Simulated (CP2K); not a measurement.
# Ga2AsP (R3m) in CP2K: equation of state

How stiff is Ga2AsP in PBE, and what volume does it want? The cell is scaled to several volumes.

Everything below comes from runs of CP2K 2026.2. Logs are shortened: lines on timing, memory, paths and dates and some standing lists are left out, and cuts for length are marked.

### 1 Starting point

Symmetry: R3m, No. 160, trigonal system. The conventional cell has a = 3.930 Å, b = 3.930 Å, c = 19.252 Å, α = 90.00°, β = 90.00°, γ = 120.00°. As (site symmetry 3m) is surrounded by 4 Ga at 2.42 to 2.45 Å. Around Ga (site symmetry 3m) lie 1 P at 2.36 Å and 3 As at 2.42 Å. Ga (site symmetry 3m) has 3 P at 2.39 Å and 1 As at 2.45 Å as nearest neighbours. Around P (site symmetry 3m) lie 4 Ga at 2.36 to 2.39 Å.

The cell comes from a database or a generator and needn't be the stable form of this composition.

### 2 Single point, PBE, 21.46 Å³/atom

Contents of ga2asp_eos.inp:

```
&GLOBAL
  PROJECT ga2asp_eos
  RUN_TYPE ENERGY_FORCE
  PRINT_LEVEL LOW
&END GLOBAL
&FORCE_EVAL
  METHOD QS
  STRESS_TENSOR ANALYTICAL
  &DFT
    BASIS_SET_FILE_NAME BASIS_MOLOPT_UZH
    POTENTIAL_FILE_NAME POTENTIAL_UZH
    &MGRID
      CUTOFF 450
      REL_CUTOFF 60
      NGRIDS 4
    &END MGRID
    &QS
      METHOD GPW
      EPS_DEFAULT 1.0E-10
    &END QS
    &KPOINTS
      SCHEME MONKHORST-PACK 8 8 8
      GAMMA_CENTERED T
      SYMMETRY T
      SYMMETRY_BACKEND SPGLIB
    &END KPOINTS
    &SCF
      SCF_GUESS ATOMIC
      EPS_SCF 1.0E-6
      MAX_SCF 100
      ADDED_MOS 14
      CHOLESKY OFF
      EPS_EIGVAL 1.0E-7
      &DIAGONALIZATION ON
        ALGORITHM STANDARD
      &END DIAGONALIZATION
      &MIXING ON
        METHOD BROYDEN_MIXING
        ALPHA 0.4
        BETA 1.5
        NBUFFER 8
      &END MIXING
      &SMEAR ON
        METHOD FERMI_DIRAC
        ELECTRONIC_TEMPERATURE 580.23
      &END SMEAR
    &END SCF
    &XC
      &XC_FUNCTIONAL PBE
      &END XC_FUNCTIONAL
    &END XC
    &PRINT
      &KPOINTS ON
      &END KPOINTS
      &MULLIKEN ON
      &END MULLIKEN
      &MO ON
        ENERGIES T
        OCCUPATION_NUMBERS T
        &EACH
          QS_SCF 0
        &END EACH
        ADD_LAST NUMERIC
      &END MO
    &END PRINT
  &END DFT
  &SUBSYS
    &CELL
      A 6.8066263240 0.0000000000 0.0000000000
      B 5.6719511062 3.7628622833 0.0000000000
      C 5.6719511062 1.7103528836 3.3516899583
      PERIODIC XYZ
    &END CELL
    &COORD
      As  15.8829200240 4.7894274040 2.9329517014
      Ga  9.0300505756 2.7229735855 1.6674957854
      Ga  0.0443653369 0.0133781798 0.0081925358
      P   6.8060891837 2.0523474274 1.2568174379
    &END COORD
    &KIND As
      BASIS_SET TZVP-MOLOPT-PBE-GTH-q5
      POTENTIAL GTH-PBE-q5
    &END KIND
    &KIND Ga
      BASIS_SET TZVP-MOLOPT-PBE-GTH-q13
      POTENTIAL GTH-PBE-q13
    &END KIND
    &KIND P
      BASIS_SET TZVP-MOLOPT-PBE-GTH-q5
      POTENTIAL GTH-PBE-q5
    &END KIND
    &PRINT
      &ATOMIC_COORDINATES ON
      &END ATOMIC_COORDINATES
      &CELL ON
      &END CELL
      &SYMMETRY ON
      &END SYMMETRY
    &END PRINT
  &END SUBSYS
  &PRINT
    &FORCES ON
    &END FORCES
    &STRESS_TENSOR ON
    &END STRESS_TENSOR
  &END PRINT
&END FORCE_EVAL
```

Potentials or basis: POTENTIAL_UZH As GTH-PBE-q5, Ga GTH-PBE-q13, P GTH-PBE-q5; TZVP-MOLOPT-PBE-GTH basis.

Started as:

```
$ OMP_NUM_THREADS=1 cp2k.psmp -i ga2asp_eos.inp -o ga2asp_eos.out
```

ga2asp_eos.out:

```text

 CP2K| version string:                                       CP2K version 2026.2
 CP2K| Input file name                                            ga2asp_eos.inp

 GLOBAL| Force Environment number                                              1
 GLOBAL| Basis set file name                                    BASIS_MOLOPT_UZH
 GLOBAL| Potential file name                                       POTENTIAL_UZH
 GLOBAL| MM Potential file name                                     MM_POTENTIAL
 GLOBAL| Coordinate file name                                      __STD_INPUT__
 GLOBAL| Method name                                                        CP2K
 GLOBAL| Project name                                                 ga2asp_eos
 GLOBAL| Run type                                                   ENERGY_FORCE
 GLOBAL| FFT library                                                       FFTW3
 GLOBAL| Diagonalization library                                       ScaLAPACK
 GLOBAL| Cholesky decomposition library                                ScaLAPACK
 GLOBAL| DGEMM library                                                      BLAS
 GLOBAL| Direct generalized diagonalization requested                          F
 GLOBAL| Matrix multiplication library                                 ScaLAPACK
 GLOBAL| Global print level                                                  LOW
 GLOBAL| Total number of message passing processes                             1
 GLOBAL| Number of threads for this process                                    1
 GLOBAL| CPU model name            Intel(R) Xeon(R) Platinum 8375C CPU @ 2.90GHz

 CELL| Volume [angstrom^3]:                                            85.844815
 CELL| Vector a [angstrom]:       6.807     0.000     0.000   |a| =     6.806626
 CELL| Vector b [angstrom]:       5.672     3.763     0.000   |b| =     6.806626
 CELL| Vector c [angstrom]:       5.672     1.710     3.352   |c| =     6.806626
 CELL| Angle (b,c), alpha [degree]:                                    33.560926
 CELL| Angle (a,c), beta  [degree]:                                    33.560926
 CELL| Angle (a,b), gamma [degree]:                                    33.560926
 CELL| Numerically orthorhombic:                                              NO
 CELL| Periodicity                                                           XYZ

 CELL_REF| Volume [angstrom^3]:                                        85.844815
 CELL_REF| Vector a [angstrom     6.807     0.000     0.000   |a| =     6.806626
 CELL_REF| Vector b [angstrom     5.672     3.763     0.000   |b| =     6.806626
 CELL_REF| Vector c [angstrom     5.672     1.710     3.352   |c| =     6.806626
 CELL_REF| Angle (b,c), alpha [degree]:                                33.560926
 CELL_REF| Angle (a,c), beta  [degree]:                                33.560926
 CELL_REF| Angle (a,b), gamma [degree]:                                33.560926
 CELL_REF| Numerically orthorhombic:                                          NO
 CELL_REF| Periodicity                                                       XYZ

 GENERATE|  Preliminary Number of Bonds generated:                             0
 GENERATE|  Achieved consistency in connectivity generation.

 *******************************************************************************
 *******************************************************************************
 **            Copyright (C) by CP2K developers group (2000-2026)             **
 *******************************************************************************

 TOTAL NUMBERS AND MAXIMUM NUMBERS

  Total number of            - Atomic kinds:                                   3
                             - Atoms:                                          4
                             - Shell sets:                                     4
                             - Shells:                                        34
                             - Primitive Cartesian functions:                 20
[... 35 lines left out ...]
  Hartree energy:                                              20.96911168434325
  Exchange-correlation energy:                                -23.71809040394695
  Electronic entropic energy:                                  -0.00000002252577
  Fermi energy:                                                 0.18497175544930

  Total energy:                                              -162.14965949794498
  Total energy (extrapolated to T->0):                       -162.14965948668208

 MO| EIGENVALUES AND OCCUPATION NUMBERS FOR K POINT 1
 MO|
 MO|  Index      Eigenvalue [a.u.]        Eigenvalue [eV]             Occupation
 MO|      1              -0.383347             -10.431394               2.000000
 MO|      2              -0.380829             -10.362887               2.000000
 MO|      3              -0.380829             -10.362887               2.000000
 MO|      4              -0.378776             -10.307019               2.000000
 MO|      5              -0.378109             -10.288868               2.000000
 MO|      6              -0.378109             -10.288868               2.000000
[... 480 lines left out ...]
 MO|     31               0.626395              17.045072               0.000000
 MO|     32               0.649799              17.681918               0.000000
 MO| Sum:                                                              36.000000
 MO| E(Fermi):            0.184972 a.u.          5.033337 eV
 MO| Band gap:            0.136452 a.u.          3.713048 eV

 MO| EIGENVALUES AND OCCUPATION NUMBERS FOR K POINT 14
 MO|
 MO|  Index      Eigenvalue [a.u.]        Eigenvalue [eV]             Occupation
 MO|      1              -0.383678             -10.440415               2.000000
 MO|      2              -0.382140             -10.398553               2.000000
 MO|      3              -0.380053             -10.341781               2.000000
 MO|      4              -0.378640             -10.303308               2.000000
 MO|      5              -0.378108             -10.288832               2.000000
 MO|      6              -0.377802             -10.280524               2.000000
[... 24 lines left out ...]
 MO|     31               0.643688              17.515635               0.000000
 MO|     32               0.655931              17.848781               0.000000
 MO| Sum:                                                              36.000000
 MO| E(Fermi):            0.184972 a.u.          5.033337 eV
 MO| Band gap:            0.142722 a.u.          3.883674 eV

 [... the levels of further k-points ...]

 !-----------------------------------------------------------------------------!
                     Mulliken Population Analysis

 #  Atom  Element  Kind  Atomic population                           Net charge
       1     As       1          4.643515                              0.356485
       2     Ga       2         13.149056                             -0.149056
       3     Ga       2         12.809979                              0.190021
       4     P        3          5.397450                             -0.397450
 # Total charge                             36.000000                 -0.000000

 !-----------------------------------------------------------------------------!

 ENERGY| Total FORCE_EVAL ( QS ) energy [hartree]           -162.149659462140619

 FORCES| Atomic forces [hartree/bohr]
 FORCES|   Atom     x               y               z               |f|
 FORCES|      1  5.90528024E-04  1.78065926E-04  1.09046137E-04   6.26356034E-04
 FORCES|      2 -1.28230311E-04 -3.86761943E-05 -2.36780988E-05   1.36012915E-04
 FORCES|      3  9.05000547E-05  2.72915868E-05  1.67124955E-05   9.59916565E-05
 FORCES|      4 -8.38098085E-04 -2.52712447E-04 -1.54764294E-04   8.88945425E-04
 FORCES| Sum    -2.85300317E-04 -8.60311282E-05 -5.26837609E-05
 FORCES| Total atomic force                                       3.02610648E-04

 STRESS| Analytical stress tensor [bar]
 STRESS|                        x                   y                   z
 STRESS|      x        5.12135327181E+04   5.57552022235E+03   3.41436894836E+03
 STRESS|      y        5.57552022235E+03   3.44051315786E+04   1.02963237145E+03
 STRESS|      z        3.41436894836E+03   1.02963237145E+03   3.33542234962E+04
 STRESS| 1/3 Trace                                             3.96576292643E+04
 STRESS| Determinant                                           5.73173723206E+13

 STRESS| Eigenvectors and eigenvalues of the analytical stress tensor [bar]
 STRESS|                        1                   2                   3
 STRESS| Eigenvalues   3.27237057555E+04   3.27238558095E+04   5.35253262278E+04
 STRESS|      x          -0.091250957102     -0.320638838786      0.942795841044
 STRESS|      y          -0.282217700952      0.916257465276      0.284298129778
 STRESS|      z           0.955000749789      0.240131198282      0.174099326576
```

Run time: 4.8 min. Hardware: 1 thread of Intel Xeon Platinum 8375C at 2.90GHz (Ice Lake), shared host; peak memory 0.86 GiB.

Results:

```yaml
Free_energy: -4412.3166 eV
Pressure: 4.0 GPa
Largest_force: 0.046 eV/Å
Band_gap_on_the_k_mesh: 0.95 eV, direct
Mulliken_charges: As +0.36; Ga -0.15, +0.19; P -0.40 e
```

Caveat: Mulliken charges move with the basis; the basis of atomic orbitals isn't converged, which shifts pressures, moduli and gaps.

[end of part 1 of 2]
